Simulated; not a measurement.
Crystal: TlBr.

```
Tl Br
1.0
     3.98000    0.00000    0.00000
     0.00000    3.98000    0.00000
     0.00000    0.00000    3.98000
Tl Br
1 1
Direct
  0.00000 0.00000 0.00000
  0.50000 0.50000 0.50000
```

```yaml
Program: an electronic-structure code
Task: relaxation of cell and atoms
Functional: PBE
Dispersion: D4
Potentials_or_basis: all-electron LAPW, scalar-relativistic
Basis_error_allowed: 0.001 eV/atom
k_mesh: 7 × 7 × 7
Occupations: fermi-dirac, width 0.05 eV
Spin: no spin polarisation
```

At the start: volume 31.52 Å³/atom.

Problem. Where does the relaxation end?

Solution. Over 6 steps the energy falls by 63.6 meV/atom and the volume is 35.22 Å³/atom (+11.7 %); space group Pm-3m (No. 221, to 0.05 Å).

Step by step:
```tsv
step	energy change (eV)	largest force (eV/Å)	volume (Å³)
1	0.0000	0.0000	63.04
2	-0.0374	0.0000	67.61
3	-0.1050	0.0000	72.52
4	-0.1273	0.0000	70.41
5	-0.1273	0.0000	70.44
6	-0.1273	0.0000	70.44
```

Final structure:
```yaml
crystal:
  lattice:
    - [4.12997, 0.00000, 0.00000]
    - [0.00000, 4.12997, 0.00000]
    - [0.00000, 0.00000, 4.12997]
  atoms:
    - { symbol: Tl, position: [0.00000, 0.00000, 0.00000] }
    - { symbol: Br, position: [0.50000, 0.50000, 0.50000] }
```

Caveat: the volume moved by +12 % from the deposited cell, more than functionals usually miss.

The PBE+D4 cell relaxation behind this (2 atoms in its input) took 41 s of wall time on one thread of Intel Xeon at 2.5 GHz (Skylake/Cascade Lake), with a peak memory of 0.31 GiB. The command was `dft run input.yaml --threads 1 --pin off --max-ram 3072MiB --backend cpu --events-out ev --progress --plain --runs-dir out`. The host was shared, and the program was a development build.
